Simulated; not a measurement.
Method: DFT PBE, scalar-relativistic, plane waves, PAW.

Cutoff 420 eV; k points 12×12×12 on the computed 4-atom cell (Γ-centred); Gaussian smearing, width 0.10 eV; no spin polarisation.

```yaml
crystal:
  lattice:
    - [1.64900, -4.36200, 0.00000]
    - [1.64900, 4.36200, 0.00000]
    - [0.00000, 0.00000, 3.16600]
  atoms:
    - { symbol: Nb, position: [0.85400, 0.14600, 0.75000] }
    - { symbol: Nb, position: [0.21422, 0.92222, 0.25000] }
    - { symbol: B, position: [0.55600, 0.44400, 0.75000] }
    - { symbol: B, position: [0.44400, 0.55600, 0.25000] }
```

Is this geometry at equilibrium? Which atom feels the largest force?

It isn't. Atom 2 (Nb) feels (-3.43, -0.31, 0.00) eV/Å, 3.443 eV/Å in size.

Give all forces and the stress.

```csv
atom,Fx,Fy,Fz
Nb1,0.892,-0.220,0.000
Nb2,-3.429,-0.308,0.000
B3,1.611,0.108,0.000
B4,0.926,0.420,0.000
```
Stress (GPa, compression positive):
```
6.18 4.38 0.00
4.38 6.44 0.00
0.00 0.00 4.61
```

The PBE single point behind this (4 atoms in its input) took 46 s of wall time on one thread (processor not recorded). Command: `dft run input.yaml --threads 1 --pin off --max-ram 1331MiB --backend cpu --events-out ev --progress --plain --runs-dir out`. The program was a development build.
